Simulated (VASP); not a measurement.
# How much does the functional matter? Optical spectrum of independent particles, sulfides

VASP 6.6.1; each system has one starting cell and one k mesh. ENCUT: 300 to 580 eV.

LDA runs on LDA potentials, the others on PBE ones.

ε at zero frequency, electronic:

| System | Space group | k mesh | LDA | PBE | PBEsol | r2SCAN |
|---|---|---|---|---|---|---|
| Li₂S | Fm-3m | 10 × 10 × 10 | 4.47 | 4.30 | 4.41 | 3.89 |
| CS₂ | Cmce | 6 × 6 × 4 | 3.78 | 3.68 | 3.69 | ? |
| MoS₂ | R3m | 6 × 6 × 6 | 14.49 | 14.18 | 14.34 | 13.14 |
| CdS | P3m1 | 8 × 8 × 6 | 5.04 | 4.48 | 4.65 | 3.73 |
| HfS₂ | P-3m1 | 10 × 10 × 6 | 10.18 | 9.30 | 9.74 | 7.93 |
| HgS | P3_221 | 10 × 10 × 4 | 9.58 | 8.92 | 9.31 | 7.82 |

What does r2SCAN give for CS₂ (Cmce)?

Answer: 3.45.

Direct gap on the mesh (eV):

| System | Space group | k mesh | LDA | PBE | PBEsol | r2SCAN |
|---|---|---|---|---|---|---|
| Li₂S | Fm-3m | 10 × 10 × 10 | 4.09 | 4.30 | 4.13 | 5.06 |
| CS₂ | Cmce | 6 × 6 × 4 | 3.34 | 3.43 | 3.43 | 3.76 |
| MoS₂ | R3m | 6 × 6 × 6 | 1.71 | 1.71 | 1.71 | 1.82 |
| CdS | P3m1 | 8 × 8 × 6 | 1.29 | 1.47 | 1.42 | 1.90 |
| HfS₂ | P-3m1 | 10 × 10 × 6 | 1.81 | 1.98 | 1.90 | 2.34 |
| HgS | P3_221 | 10 × 10 × 4 | 1.34 | 1.46 | 1.40 | 1.75 |

R2SCAN above PBE for every system.

Limits: The pull between electron and hole is left out; the onset follows the functional's gap, which semilocal functionals make too small; ε is a mean over the tensor's diagonal, which can differ by direction outside cubic crystals; spin-orbit coupling is left out, which matters most with heavy elements; the meshes are coarse for spectra: peaks stand apart that denser ones merge, and ε at zero frequency can come out too high, most of all with small gaps.

## Input for CdS under LDA

INCAR:
```
SYSTEM = CdS
PREC = Accurate
ENCUT = 320
ISMEAR = 0
SIGMA = 0.02
EDIFF = 1E-7
LASPH = .TRUE.
KPAR = 4
LWAVE = .TRUE.
LCHARG = .FALSE.
LOPTICS = .TRUE.
ALGO = Normal
NBANDS = 25
NEDOS = 2000
CSHIFT = 0.1
GGA = CA
```

KPOINTS:
```
k-points
0
Gamma
  8 8 6
```

POSCAR:
```
CdS
1.0
    4.2611695877      0.0000000000      0.0000000000
   -2.1305847939      3.6902811128      0.0000000000
    0.0000000000      0.0000000000      5.8041729400
Cd S
1 1
Direct
    0.0000000000      0.0000000000      0.4426919200
    0.6666666667      0.3333333333      0.4343080800
```

Commands:
```
cat potpaw_LDA.64/Cd/POTCAR potpaw_LDA.64/S/POTCAR > POTCAR
mpirun -np 4 vasp_std > vasp.out
```

Timing: 24 timed runs behind this (inputs of 2 to 6 atoms) took 6.3 s to 5.1 min of wall time each (median 22 s), on 4 MPI ranks of AMD EPYC 9R45 (Zen 5) or Intel Xeon 6975P-C (Granite Rapids). The hosts were shared, so the times are rough.
